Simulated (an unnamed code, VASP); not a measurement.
**Pd: VASP and the unnamed code over several settings**

```
Pd
1.0
     0.00000    1.93344    1.93344
     1.93344    0.00000    1.93344
     1.93344    1.93344    0.00000
Pd
1
Direct
  0.00000 0.00000 0.00000
```

Change from the starting cell: volume scaled by 0.98.

Single points on this cell with VASP 6.6.1 and the unnamed code. Each row is one pair of runs. Alike in all rows: spin: off; k mesh: 12 × 12 × 12; smearing: fermi-dirac, width 0.05 eV; VASP's potentials, cutoff: VASP PAW PBE potentials, release 64 (Pd), 520 eV.

| level | unnamed code's potentials, cutoff | gap on the k mesh at the Fermi level (eV), VASP | gap on the k mesh at the Fermi level (eV), the unnamed code | pressure (GPa), VASP | pressure (GPa), the unnamed code |
| --- | --- | --- | --- | --- | --- |
| PBE | unnamed-code NC, 1116 eV | none | none | 10.9 | 11.3 |
| PBE | SPMS NC, 653 eV | none | none | 10.9 | 12.3 |
| PBE | unnamed-code PAW earlier set, 600 eV | none | none | 10.9 | 11.2 |
| PBE | unnamed-code PAW, 420 eV | none | none | 10.9 | 11.3 |
| PBE | JTH PAW, 1110 eV | none | none | 10.9 | 10.9 |
| PBE | PseudoDojo standard (PBE files), 1116 eV | none | none | 10.9 | 11.2 |
| PBE | PseudoDojo stringent (PBE files), 1116 eV | none | none | 10.9 | 11.2 |
| r2SCAN | unnamed-code PAW, 500 eV | none | ? | 7.2 | ? |

Problem. Fill in what the unnamed code gave in row 8.

Solution. gap on the k mesh at the Fermi level (eV): none; pressure (GPa): 6.3.

A gap of «none» marks a metal or a gap that the smearing closes.

Caveats: the PAW data sets were made with another functional, which shifts forces and pressure a little (VASP); the PAW data sets come from PBE, with cores solved anew for the run's functional, which leaves a small shift of forces and pressure (unnamed code).

Wall times: PBE single point in the unnamed code (7 runs), 0.74 to 3.3 s each on 1 to 2 threads; r2SCAN single point in the unnamed code, 1.5 s on one thread. They ran on various AMD EPYC, Arm Neoverse and Intel Xeon processors. The hosts were shared with other jobs. The unnamed code was a development build.
